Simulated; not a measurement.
## CsTaN2: input, output and frames of a trajectory

All numbers below come from an electronic-structure code, DFT PBEsol, scalar-relativistic, plane waves, PAW. The runs took a 420 eV cutoff, a shifted (0.5, 0.5, 0.0 steps) 2×2×1 mesh and Fermi–Dirac smearing (0.22 eV). The mesh is coarse. Spin–orbit coupling is left out, which can shift energies with elements as heavy as these. No spin polarisation.

16 atoms, starting at 1.10 times the perfect crystal's volume (space group I-42d, the cell as given, not relaxed at this level); Langevin thermostat at 2600 K (friction 0.02 fs⁻¹), fixed cell; 36 steps of 2 fs. The run is short and not equilibrated.

The calculation finished and met its thresholds.

Command:
```bash
dft run input.yaml --threads 4 --pin off --max-ram 5120MiB --backend cpu --events-out ev --progress --plain --runs-dir out
```

Input:
```yaml
crystal:
  lattice:
    - [6.4158851835, 0.0, 0.0]
    - [0.0, 6.4158851835, 0.0]
    - [0.0, 0.0, 9.1355920398]
  atoms:
    - { symbol: Cs, position: [0.0, 0.0, 0.5] }
    - { symbol: Cs, position: [0.5, 0.5, 0.0] }
    - { symbol: Cs, position: [0.5, 0.0, 0.25] }
    - { symbol: Cs, position: [0.0, 0.5, 0.75] }
    - { symbol: Ta, position: [0.0, 0.0, 0.0] }
    - { symbol: Ta, position: [0.5, 0.5, 0.5] }
    - { symbol: Ta, position: [0.0, 0.5, 0.25] }
    - { symbol: Ta, position: [0.5, 0.0, 0.75] }
    - { symbol: "N", position: [0.25, 0.55142865, 0.375] }
    - { symbol: "N", position: [0.75, 0.05142865, 0.875] }
    - { symbol: "N", position: [0.05142865, 0.25, 0.125] }
    - { symbol: "N", position: [0.55142865, 0.75, 0.625] }
    - { symbol: "N", position: [0.75, 0.44857135, 0.375] }
    - { symbol: "N", position: [0.25, 0.94857135, 0.875] }
    - { symbol: "N", position: [0.94857135, 0.75, 0.125] }
    - { symbol: "N", position: [0.44857135, 0.25, 0.625] }
basis:
  ecutwfc: 420
kpoints:
  mp_grid: { grid: [2, 2, 1], shift: [0.5, 0.5, 0.0] }
hamiltonian:
  xc: pbesol
scf:
  occupations: { method: fermi_dirac, width: 0.2241 }
  lower_state_search: "off"
  convergence: { dr2_threshold: 1.0e-07 }
output:
  forces: true
  stress: true
md:
  timestep: 2.0
  n_steps: 36
  ensemble: nvt_langevin
  temperature: 2600.0
  initial_velocities: maxwell_boltzmann
  seed: 14630
  friction: 0.02
```

Output (its end):
```
...
SCF converged after 9 iterations
Free energy (F): -64608.118699 eV
Harris-Foulkes:  -64608.118699 eV  (|F-HF|=4.48e-9)
Internal energy: -64608.073793 eV  (E = F + TS)
E sigma→0 (E₀):  -64608.096246 eV
Entropy (-TS):   -0.044906 eV (-2.807 meV/atom)
Fermi energy:    7.770958 eV
--- Per-component energies (eV) ---
  E_band       = -1165.253838
  E_kinetic    = 3037.325699
  E_local      = -8504.875972  (includes V_loc(G=0)·N_el)
  E_nonlocal   = 565.203338
  E_hartree    = 3173.176069
  E_xc         = -2021.436794
  E_vxc        = -1909.623409  (∫ρ·V_xc dr)
  E_paw        = -54002.587313  (= ΣΔE_a)
  E_vpaw       = -699.637940  (= ΣTr[D̂ρ^β])
  E_aug_tail   = 0.001296  (compensation charges beyond the density's cutoff)
  E_ewald      = -6856.536132
  E_core_change = 1.656017  (= ΣΔE_core)
  E_smearing   = -0.044906  (= −TS)
  E_closure    = -0.000000  (closes the sum)
  Σ components = -64608.118699   (vs F -64608.118699, Δ=0.00e0)
--- Forces (eV/Å), atoms counted from 1 ---
  atom   1  Cs     0.20681348     0.02573384     0.44873496
  atom   2  Cs    -0.05491909     0.04316533    -0.15158625
  atom   3  Cs    -0.02934956    -0.08185672    -0.17518871
  atom   4  Cs    -0.04886252     0.28445227    -0.12402678
  atom   5  Ta    -1.23718600    -4.30443858    -0.67399411
  atom   6  Ta     4.29267908     4.39594760    -0.60026102
  atom   7  Ta     0.17678556     0.28431853     2.90100358
  atom   8  Ta     0.50290203    -0.73163523     2.80368298
  atom   9  N     -4.20256222     1.11008232    -3.88533706
  atom  10  N      0.03228497     0.98221837    -1.10498047
  atom  11  N     -0.38021410    -0.32136789    -0.64657878
  atom  12  N     -0.30088710     0.15875356     0.23800148
  atom  13  N      0.86928626    -0.87875955    -1.84306555
  atom  14  N     -1.37770019    -0.25957688     1.41709185
  atom  15  N      0.33076445     1.43028919    -0.37277662
  atom  16  N      1.22025304    -2.13730569     1.76932438
  max |Σ_I F_I| component: 8.81e-5 eV/Å
--- Stress (GPa, compression-positive) ---
       -7.245138       0.439242       0.981492
        0.439241      -4.483280       0.172179
        0.981492       0.172179      -4.390204
  P = ⅓ Tr σ = -5.3729 GPa (-53.729 kbar)
--- MD trajectory: 36 steps, t = 0.0 → 72.0 fs ---
  final state: T = 2000.2 K   F+E_penalty+E_count = -64608.11869865 eV   E_kin = 4.136823 eV
```

Frames along the run (Å, eV/Å; dE is the potential energy from the first frame):

```xyz
16
Lattice="6.416 0.000 0.000 0.000 6.416 0.000 0.000 0.000 9.136" Properties=species:S:1:pos:R:3:forces:R:3 pbc="T T T" time_fs=0.00 dE_eV=0.0000 T_K=2438
Cs    0.000    0.000    4.568    0.000    0.000    0.000
Cs    3.208    3.208    0.000    0.000    0.000    0.000
Cs    3.208    0.000    2.284    0.000    0.000    0.000
Cs    0.000    3.208    6.852    0.000    0.000    0.000
Ta    0.000    0.000    0.000    0.000    0.000    0.000
Ta    3.208    3.208    4.568    0.000    0.000    0.000
Ta    0.000    3.208    2.284    0.000    0.000    0.000
Ta    3.208    0.000    6.852    0.000    0.000    0.000
N     1.604    3.538    3.426    0.000   -0.494    0.000
N     4.812    0.330    7.994    0.000   -0.494    0.000
N     0.330    1.604    1.142   -0.494    0.000    0.000
N     3.538    4.812    5.710   -0.494    0.000    0.000
N     4.812    2.878    3.426    0.000    0.494    0.000
N     1.604    6.086    7.994    0.000    0.494    0.000
N     6.086    4.812    1.142    0.494    0.000    0.000
N     2.878    1.604    5.710    0.494    0.000    0.000
16
Lattice="6.416 0.000 0.000 0.000 6.416 0.000 0.000 0.000 9.136" Properties=species:S:1:pos:R:3:forces:R:3 pbc="T T T" time_fs=6.00 dE_eV=0.4425 T_K=2234
Cs   -0.022   -0.014    4.526    0.042   -0.011   -0.007
Cs    3.224    3.205    0.020   -0.077    0.004   -0.049
Cs    3.191    0.024    2.264   -0.081   -0.037   -0.050
Cs    0.043    3.187    6.843   -0.012    0.006    0.012
Ta    0.012    0.008    0.023   -0.116    0.788   -0.657
Ta    3.189    3.168    4.609   -0.006    0.781   -2.009
Ta   -0.006    3.206    2.298    0.748   -0.175   -0.048
Ta    3.205    0.016    6.828   -0.372   -0.333    0.972
N     1.564    3.526    3.448   -0.003   -0.565    0.038
N     4.770    0.437    8.009   -0.457   -1.122   -0.520
N     0.352    1.599    1.127   -0.523    0.291    0.471
N     3.513    4.668    5.751   -0.321    2.333    1.122
N     4.818    2.875    3.435   -0.060    0.421   -0.066
N     1.586    6.116    8.020    1.196    0.606   -1.037
N     6.292    4.835    1.118   -0.473   -0.591    0.607
N     2.799    1.672    5.705    0.516   -2.394    1.222
16
Lattice="6.416 0.000 0.000 0.000 6.416 0.000 0.000 0.000 9.136" Properties=species:S:1:pos:R:3:forces:R:3 pbc="T T T" time_fs=12.00 dE_eV=1.0219 T_K=1865
Cs   -0.044   -0.022    4.489    0.073   -0.024   -0.012
Cs    3.250    3.214    0.033   -0.155   -0.026   -0.082
Cs    3.165    0.044    2.251   -0.128   -0.065   -0.110
Cs    0.071    3.164    6.832   -0.047   -0.007    0.057
Ta    0.037    0.015    0.047   -0.387    0.546   -0.940
Ta    3.147    3.138    4.652    0.394    1.286   -3.263
Ta   -0.014    3.195    2.306    1.010   -0.515   -0.221
Ta    3.209    0.022    6.802   -0.602   -0.149    2.449
N     1.501    3.485    3.473    0.674   -0.560    0.576
N     4.735    0.526    8.027   -0.312   -1.657   -0.813
N     0.405    1.583    1.092   -0.661    0.757    1.047
N     3.457    4.611    5.802   -0.148    2.695    1.103
N     4.816    2.872    3.441   -0.687    0.385    0.270
N     1.606    6.173    8.066    1.491    0.396   -1.641
N     6.438    4.822    1.163   -0.963   -0.081    0.258
N     2.745    1.677    5.733    0.448   -2.982    1.321
16
Lattice="6.416 0.000 0.000 0.000 6.416 0.000 0.000 0.000 9.136" Properties=species:S:1:pos:R:3:forces:R:3 pbc="T T T" time_fs=16.00 dE_eV=1.2383 T_K=1595
Cs   -0.063   -0.028    4.469    0.096   -0.043    0.014
Cs    3.270    3.219    0.037   -0.201   -0.047   -0.101
Cs    3.149    0.054    2.246   -0.146   -0.086   -0.133
Cs    0.079    3.144    6.831   -0.067   -0.016    0.083
Ta    0.051    0.021    0.058   -0.514    0.226   -1.032
Ta    3.120    3.119    4.678    0.707    1.755   -2.870
Ta   -0.019    3.185    2.319    1.277   -0.619   -0.179
Ta    3.210    0.024    6.786   -0.711   -0.068    3.276
N     1.486    3.447    3.511    0.623   -0.574    0.531
N     4.684    0.588    8.034    0.387   -1.919   -0.638
N     0.443    1.580    1.072   -0.837    0.995    1.403
N     3.419    4.630    5.832   -0.130    1.726    0.440
N     4.805    2.884    3.462   -0.839    0.308    0.276
N     1.621    6.230    8.095    1.104    0.123   -1.634
N     6.501    4.800    1.201   -1.107    0.426   -0.078
N     2.731    1.646    5.759    0.357   -2.188    0.641
16
Lattice="6.416 0.000 0.000 0.000 6.416 0.000 0.000 0.000 9.136" Properties=species:S:1:pos:R:3:forces:R:3 pbc="T T T" time_fs=22.00 dE_eV=1.4859 T_K=1530
Cs   -0.083   -0.030    4.436    0.114   -0.071    0.122
Cs    3.290    3.211    0.042   -0.217   -0.044   -0.164
Cs    3.114    0.060    2.248   -0.101   -0.105   -0.126
Cs    0.086    3.113    6.845   -0.073    0.001    0.076
Ta    0.067    0.044    0.068    0.078    0.219   -1.526
Ta    3.084    3.093    4.706    1.475    2.130   -1.352
Ta   -0.019    3.172    2.341    1.335   -0.154    0.376
Ta    3.200    0.034    6.767   -0.683   -0.490    3.837
N     1.509    3.387    3.580   -0.482   -0.460   -0.410
N     4.602    0.628    8.015    2.016   -1.810    0.383
N     0.453    1.626    1.101   -1.006    0.148    0.985
N     3.338    4.682    5.869    0.001   -0.200   -0.812
N     4.790    2.904    3.509   -0.496    0.213   -0.135
N     1.655    6.315    8.055   -0.886   -0.109   -0.063
N     6.553    4.783    1.202   -1.109    0.809   -0.141
N     2.713    1.610    5.825    0.035   -0.078   -1.049
16
Lattice="6.416 0.000 0.000 0.000 6.416 0.000 0.000 0.000 9.136" Properties=species:S:1:pos:R:3:forces:R:3 pbc="T T T" time_fs=28.00 dE_eV=2.2511 T_K=1663
Cs   -0.104   -0.029    4.409    0.163   -0.096    0.190
Cs    3.311    3.199    0.052   -0.212   -0.018   -0.211
Cs    3.082    0.055    2.247   -0.039   -0.118   -0.109
Cs    0.100    3.085    6.837   -0.049    0.042    0.100
Ta    0.077    0.077    0.072    0.404   -0.420   -2.165
Ta    3.056    3.073    4.726    2.293    2.327   -0.728
Ta   -0.013    3.163    2.344    1.232    0.723    0.780
Ta    3.199    0.051    6.739   -1.093   -1.911    3.868
N     1.535    3.321    3.621   -1.461   -0.301   -1.190
N     4.512    0.626    7.994    3.567   -1.278    1.485
N     0.392    1.674    1.115   -0.655   -0.840    0.397
N     3.215    4.692    5.894    0.332   -1.282   -1.480
N     4.795    2.946    3.483   -0.656    0.062    0.106
N     1.653    6.384    7.964   -2.356   -0.099    1.500
N     6.602    4.764    1.172   -1.087    1.365   -0.166
N     2.698    1.575    5.843   -0.384    1.843   -2.375
16
Lattice="6.416 0.000 0.000 0.000 6.416 0.000 0.000 0.000 9.136" Properties=species:S:1:pos:R:3:forces:R:3 pbc="T T T" time_fs=34.00 dE_eV=2.8421 T_K=1671
Cs   -0.132   -0.039    4.373    0.226   -0.061    0.253
Cs    3.329    3.190    0.072   -0.202   -0.010   -0.232
Cs    3.061    0.044    2.258   -0.008   -0.104   -0.090
Cs    0.117    3.064    6.828   -0.010    0.084    0.112
Ta    0.083    0.114    0.068    0.166   -1.360   -2.887
Ta    3.041    3.051    4.730    3.181    3.485   -0.959
Ta   -0.008    3.167    2.338    0.767    1.075    1.159
Ta    3.198    0.070    6.712   -2.417   -2.463    2.761
N     1.575    3.231    3.616   -3.127   -0.065   -2.395
N     4.452    0.585    7.981    4.355   -0.784    2.134
N     0.288    1.715    1.074   -0.213   -0.583    0.684
N     3.060    4.678    5.910    0.749   -0.846   -1.243
N     4.741    2.946    3.467    0.455    0.172   -0.286
N     1.609    6.463    7.896   -2.370   -0.028    1.954
N     6.652    4.778    1.147   -1.118    1.251    0.218
N     2.678    1.589    5.792   -0.434    0.236   -1.182
16
Lattice="6.416 0.000 0.000 0.000 6.416 0.000 0.000 0.000 9.136" Properties=species:S:1:pos:R:3:forces:R:3 pbc="T T T" time_fs=38.00 dE_eV=2.9630 T_K=1876
Cs   -0.147   -0.046    4.351    0.255   -0.029    0.246
Cs    3.337    3.182    0.086   -0.197   -0.016   -0.208
Cs    3.049    0.038    2.272   -0.002   -0.086   -0.104
Cs    0.120    3.050    6.817   -0.008    0.108    0.130
Ta    0.094    0.132    0.063   -0.242   -1.720   -2.994
Ta    3.033    3.035    4.729    3.154    5.022   -3.014
Ta   -0.005    3.172    2.336    0.497    1.073    0.931
Ta    3.200    0.079    6.691   -3.004   -2.043    2.533
N     1.570    3.126    3.561   -2.874    0.101   -2.106
N     4.470    0.557    7.982    3.541   -0.949    1.346
N     0.225    1.736    1.044   -0.057   -0.319    0.880
N     2.966    4.634    5.879    0.952    0.774   -0.348
N     4.722    2.966    3.459    0.844    0.105   -0.312
N     1.583    6.525    7.872   -1.437   -0.125    1.471
N     6.687    4.806    1.136   -1.118    1.116    0.404
N     2.648    1.639    5.759   -0.304   -3.013    1.146
16
Lattice="6.416 0.000 0.000 0.000 6.416 0.000 0.000 0.000 9.136" Properties=species:S:1:pos:R:3:forces:R:3 pbc="T T T" time_fs=44.00 dE_eV=3.1962 T_K=1914
Cs   -0.177   -0.055    4.314    0.264    0.015    0.205
Cs    3.340    3.159    0.111   -0.181   -0.040   -0.189
Cs    3.025    0.024    2.290   -0.006   -0.052   -0.194
Cs    0.107    3.030    6.805   -0.025    0.115    0.193
Ta    0.105    0.149    0.047   -1.206   -1.931   -2.931
Ta    3.022    3.013    4.721    2.059    4.923   -5.691
Ta   -0.007    3.175    2.332   -0.451    1.043   -0.546
Ta    3.198    0.088    6.656   -2.814   -2.031    4.138
N     1.510    2.963    3.448   -0.378    0.321   -0.029
N     4.542    0.464    8.005    1.668   -1.068   -0.471
N     0.134    1.739    1.019    0.006    0.442    1.386
N     2.848    4.547    5.818    1.013    2.875    0.723
N     4.715    2.994    3.456    0.614    0.040    0.058
N     1.552    6.653    7.884    0.460   -0.558    0.046
N     6.712    4.855    1.081   -0.957    0.330    1.096
N     2.607    1.669    5.767   -0.064   -4.424    2.208
16
Lattice="6.416 0.000 0.000 0.000 6.416 0.000 0.000 0.000 9.136" Properties=species:S:1:pos:R:3:forces:R:3 pbc="T T T" time_fs=50.00 dE_eV=3.7706 T_K=1878
Cs   -0.203   -0.061    4.267    0.222    0.002    0.197
Cs    3.353    3.139    0.125   -0.114   -0.024   -0.187
Cs    2.995    0.018    2.313    0.019   -0.072   -0.345
Cs    0.107    3.005    6.797   -0.114    0.142    0.305
Ta    0.117    0.167    0.036   -2.654   -2.420   -2.401
Ta    3.010    2.998    4.695    0.664    2.218   -4.338
Ta   -0.002    3.167    2.334   -3.336    2.008   -3.763
Ta    3.187    0.085    6.629   -1.450   -3.693    6.477
N     1.421    2.825    3.329    4.358   -0.092    3.572
N     4.626    0.324    8.055    0.156   -0.648   -1.812
N     0.045    1.751    1.000    0.061    1.060    1.715
N     2.777    4.535    5.750    0.948    2.403    0.237
N     4.745    3.044    3.459   -0.890   -0.154    1.090
N     1.512    6.689    7.913    2.288   -0.606   -1.406
N     6.697    4.897    1.044   -0.541   -0.519    1.834
N     2.580    1.617    5.856    0.384    0.394   -1.175
16
Lattice="6.416 0.000 0.000 0.000 6.416 0.000 0.000 0.000 9.136" Properties=species:S:1:pos:R:3:forces:R:3 pbc="T T T" time_fs=56.00 dE_eV=3.9695 T_K=1778
Cs   -0.234   -0.075    4.223    0.199   -0.014    0.220
Cs    3.370    3.144    0.135   -0.053   -0.017   -0.160
Cs    2.974   -0.003    2.342    0.041   -0.081   -0.391
Cs    0.117    2.982    6.799   -0.148    0.185    0.270
Ta    0.128    0.186    0.024   -3.535   -3.308   -0.932
Ta    3.001    2.994    4.665    0.444    1.237   -3.391
Ta   -0.002    3.160    2.335   -2.753    2.177   -3.161
Ta    3.176    0.075    6.621   -0.426   -5.494    7.496
N     1.412    2.663    3.335    4.154    0.261    3.275
N     4.711    0.183    8.119   -0.464   -0.095   -2.276
N     0.002    1.766    1.009   -0.070    0.910    1.313
N     2.757    4.576    5.659    0.753    2.029    0.138
N     4.759    3.096    3.494   -1.312   -0.323    1.023
N     1.505    6.716    7.935    3.143   -0.659   -2.124
N     6.659    4.874    1.087   -0.184   -0.145    1.558
N     2.626    1.586    5.924    0.210    3.337   -2.858
16
Lattice="6.416 0.000 0.000 0.000 6.416 0.000 0.000 0.000 9.136" Properties=species:S:1:pos:R:3:forces:R:3 pbc="T T T" time_fs=60.00 dE_eV=3.3614 T_K=1684
Cs   -0.256   -0.079    4.199    0.216   -0.025    0.247
Cs    3.384    3.151    0.150   -0.035   -0.005   -0.129
Cs    2.970   -0.024    2.363    0.037   -0.083   -0.340
Cs    0.121    2.973    6.810   -0.112    0.218    0.154
Ta    0.127    0.188    0.017   -3.150   -3.459   -0.214
Ta    2.995    2.996    4.652    0.897    1.584   -3.621
Ta   -0.005    3.158    2.332   -0.752    1.709   -0.527
Ta    3.172    0.061    6.627   -1.098   -4.296    6.436
N     1.467    2.568    3.410    1.492    1.222    1.059
N     4.771    0.099    8.161   -0.682    0.212   -2.297
N    -0.008    1.765    1.055   -0.172    0.119    0.377
N     2.769    4.614    5.602    0.581    2.547    0.702
N     4.770    3.150    3.527   -0.846   -0.523    0.366
N     1.523    6.719    7.922    2.890   -0.738   -1.832
N     6.629    4.848    1.147   -0.018    0.273    0.979
N     2.664    1.613    5.907    0.752    1.245   -1.360
16
Lattice="6.416 0.000 0.000 0.000 6.416 0.000 0.000 0.000 9.136" Properties=species:S:1:pos:R:3:forces:R:3 pbc="T T T" time_fs=66.00 dE_eV=2.9032 T_K=1830
Cs   -0.280   -0.086    4.175    0.223   -0.027    0.350
Cs    3.418    3.160    0.174   -0.045    0.022   -0.138
Cs    2.981   -0.043    2.401    0.010   -0.100   -0.247
Cs    0.132    2.961    6.831   -0.061    0.249   -0.007
Ta    0.127    0.188    0.005   -2.231   -3.480   -0.337
Ta    2.982    3.009    4.636    2.418    2.784   -2.549
Ta   -0.020    3.158    2.329    0.261    1.730    2.206
Ta    3.158    0.023    6.640   -1.231   -2.334    4.358
N     1.558    2.503    3.511   -1.735    1.538   -1.763
N     4.829   -0.005    8.172   -0.142    0.579   -1.621
N    -0.025    1.775    1.104   -0.238   -1.257   -1.008
N     2.831    4.714    5.540    0.156    2.321    1.041
N     4.767    3.231    3.601    0.175   -0.856   -0.856
N     1.595    6.678    7.873    1.026   -0.740   -0.260
N     6.596    4.814    1.218    0.132    0.916    0.182
N     2.721    1.639    5.859    1.283   -1.344    0.650
16
Lattice="6.416 0.000 0.000 0.000 6.416 0.000 0.000 0.000 9.136" Properties=species:S:1:pos:R:3:forces:R:3 pbc="T T T" time_fs=72.00 dE_eV=3.2558 T_K=2000
Cs   -0.290   -0.082    4.154    0.207    0.026    0.449
Cs    3.440    3.164    0.182   -0.055    0.043   -0.152
Cs    2.999   -0.055    2.428   -0.029   -0.082   -0.175
Cs    0.144    2.945    6.845   -0.049    0.284   -0.124
Ta    0.124    0.200   -0.016   -1.237   -4.304   -0.674
Ta    2.962    3.032    4.619    4.293    4.396   -0.600
Ta   -0.030    3.182    2.331    0.177    0.284    2.901
Ta    3.139   -0.020    6.640    0.503   -0.732    2.804
N     1.624    2.467    3.564   -4.203    1.110   -3.885
N     4.904   -0.117    8.156    0.032    0.982   -1.105
N    -0.025    1.740    1.121   -0.380   -0.321   -0.647
N     2.859    4.854    5.500   -0.301    0.159    0.238
N     4.769    3.277    3.682    0.869   -0.879   -1.843
N     1.694    6.604    7.841   -1.378   -0.260    1.417
N     6.550    4.779    1.268    0.331    1.430   -0.373
N     2.814    1.627    5.777    1.220   -2.137    1.769
```

Wall times with 16 atoms in the input: PBEsol single point, 3.2 s; PBEsol dynamics run, 82 s. They ran on 4 threads (processor not recorded). This isn't a like-for-like benchmark. The program was a development build.
